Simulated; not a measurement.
Runs of the program on NbB2. It takes space group P6/mmm (No. 191, hexagonal). Conventional cell: a = 3.086 Å, b = 3.086 Å, c = 3.306 Å, α = 90.00°, β = 90.00°, γ = 120.00°. Nb (site symmetry 6/mmm) has 12 B at 2.43 Å as nearest neighbours. B (site symmetry -6m2) is surrounded by 3 B at 1.78 Å.

```tsv
U	gap on the mesh (eV)	pressure (GPa)
Nb d U = 8 eV	none	3.5
Nb d U = 2 eV	none	1.0
Nb d U = 6 eV	none	(a)
Nb d U = 3 eV	none	(b)
Nb d U = 1 eV	none	0.7
```

Alike in all rows: task band structure; level PBEsol+U; potentials or basis built-in PAW; no spin polarisation; cell as given; k mesh 10 × 10 × 8; cutoff (eV) 420; smearing fermi-dirac 0.05 eV.

Q: Fill in the values left out.

A: (a) 2.4; (b) 1.4.

Caveats: U without spin polarisation on a metal has little footing; the PAW data sets come from PBE, with cores solved anew for the run's functional, which leaves a small shift of forces and pressure; the U is typed as a test and isn't derived for this compound.

A k mesh can miss the band edges, and the runs leave out spin-orbit coupling on Nb.

A gap of «none» marks a metal or a gap under the smearing width.

Run times: 5 timed runs behind this (PBEsol+U band structure; inputs of 3 atoms) took 1.6 to 1.8 s of wall time each (median 1.7 s), on 2 threads of Intel Xeon 6975P-C (Granite Rapids). The hosts were shared, so the times are rough. The program was a development build.
